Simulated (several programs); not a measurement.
# Many methods on one cell: As2Te3 (C2/m)

As2Te3 (started from an entry of an open crystallographic database), relaxed with r2SCAN+rVV10 in the unnamed code, was computed with several methods. Space group C2/m (No. 12), monoclinic; a = 14.600 Å, b = 4.024 Å, c = 9.973 Å, β = 94.9° in the conventional setting, 29.19 Å³ an atom. Around Te lie 3 As at 2.74–2.99 Å; around Te lie 3 As at 2.64–2.94 Å; around Te lie 3 As at 2.76–2.82 Å; around As lie 6 Te at 2.76–2.99 Å; around As lie 3 Te at 2.64–2.74 Å. No spin polarisation and no zero-point or thermal motion.

```cif
data_structure
_symmetry_space_group_name_H-M 'C2/m'
_symmetry_Int_Tables_number 12
_cell_length_a 14.6003
_cell_length_b 4.0242
_cell_length_c 9.9730
_cell_angle_alpha 90.000
_cell_angle_beta 94.865
_cell_angle_gamma 90.000
_cell_volume 583.86
loop_
_atom_site_label
_atom_site_type_symbol
_atom_site_symmetry_multiplicity
_atom_site_Wyckoff_symbol
_atom_site_fract_x
_atom_site_fract_y
_atom_site_fract_z
_atom_site_occupancy
Te1 Te 4 i 0.53478 0.50000 0.28802 1
Te2 Te 4 i 0.77888 0.00000 0.33659 1
Te3 Te 4 i 0.87193 0.50000 0.03222 1
As1 As 4 i 0.70482 0.50000 0.14160 1
As2 As 4 i 0.61794 0.00000 0.43951 1
```

Gaps and times are for a single point on this cell; volume and bulk modulus come from each method's own relaxation or energy curve at fixed shape, which is too stiff where a cell has free coordinates or axes. Times are rough, from shared hosts (Arm Neoverse V2; Intel Xeon Platinum 8488C), and each method has its own mesh and cell size. A double dagger marks a value from a curve with shape and coordinates held. A star marks a curve whose lowest point is an end point. PM6 (MOPAC), PM7 (MOPAC), GFN1-xTB (tblite) treat a cluster of cells at its zone centre, which samples few k points: where these miss a band edge, the gap comes out too large for that reason alone. Gaps from k meshes are read at a limited set of points (mesh, symmetry points, PBE's band edges), so each method's own least gap may be somewhat smaller. xTB and the PM methods were fitted mostly to molecules, and can miss a solid's gap by electronvolts. Minimal bases can be far off for gaps. Times of the plane-wave ladder aren't listed, since it ran on unlike processors and cards. Curves at held shape can't give the bulk modulus of a layered or molecular crystal, so none is listed. d marks a direct gap, i an indirect one (no mark: not told apart), a dash a value that wasn't computed or didn't pass its checks.

| method | kind | gap (eV) | own volume (Å³/atom) | bulk modulus (GPa) | atoms computed | processor time |
| --- | --- | --- | --- | --- | --- | --- |
| PBE-D3(BJ) | semilocal | – | 27.49 | – | 10 | – |
| r2SCAN+rVV10 | semilocal | – | 29.19 | – | 10 | – |
| PBE-D4 | semilocal | – | 27.48 | – | 10 | – |
| GFN1-xTB (tblite) | tight binding | 1.33 | 25.82*‡ | – | cluster | – |
| PM6 (MOPAC) | semi-empirical | 4.25 | – | – | cluster | – |
| PM7 (MOPAC) | semi-empirical | 4.53 | – | – | cluster | – |
| light PBE (260 eV and a coarse mesh) | light plane-wave | 0.41 i | – | – | 10 | 13 s |
| PBE/SZV (CP2K) | small basis | 0.50 i | – | – | 10 | – |
| PBE/DZVP (CP2K) | small basis | 0.41 i | 30.63‡ | – | 10 | – |
| LDA | semilocal | 0.40 i | – | – | 10 | – |
| PBE | semilocal | 0.42 i | – | – | 10 | – |
| r2SCAN | semilocal | 0.54 i | – | – | 10 | – |
| HSE06 | hybrid | 0.77 i | – | – | 10 | – |
| PBE0 | hybrid | 1.24 i | – | – | 10 | – |

Against HSE06 (0.77 eV) and with closed or daggered gaps left aside, the nearest gap at the points sampled is that of r2SCAN (-0.23 eV) and the farthest that of PM7 (MOPAC) (+3.76 eV). HSE06 is only a yardstick of convenience, and nearness to it can be luck.

Runs without a result: GFN2-xTB (tblite) (single point), GLLB-SC (GPAW) (single point).

No spin-orbit coupling is included; it can move band edges with weight on the heavy atoms by tenths of an eV.
